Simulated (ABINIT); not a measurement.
Crystal: TaC.

```xyz
2
Lattice="0.0000 2.2230 2.2230 2.2230 0.0000 2.2230 2.2230 2.2230 0.0000" Properties=species:S:1:pos:R:3 pbc="T T T"
Ta    0.0000    0.0000    0.0000
C     2.2230    2.2230    2.2230
```

Base run:

* Program: ABINIT 10.8.3 (patched build)
* Functional: AM05
* Potentials or basis: JTH PAW PBE v2.0
* Cutoff: 544 eV
* k mesh: 10 × 10 × 10
* Occupations: fermi-dirac, width 0.05 eV
* Spin: spin-orbit coupling, no magnetisation

Its results: band gap on the k mesh none (metal or under the smearing width); pressure -2.9 GPa.

The run is repeated on the same cell with these changes: functional from AM05 to RPBE. What comes out?

Band gap on the k mesh none (metal or under the smearing width); pressure 11.0 GPa.

RPBE binds less tightly than AM05, so the same cell stands under more pressure.

Caveats: the PAW data sets were made with another functional, which shifts forces and pressure a little.

Time and hardware: of two timed runs behind this (inputs of 2 atoms), the shorter needed 2.5 min of wall time and the longer 2.7 min, on one thread of Arm Neoverse V1. The hosts were shared with other jobs, which can slow a run.
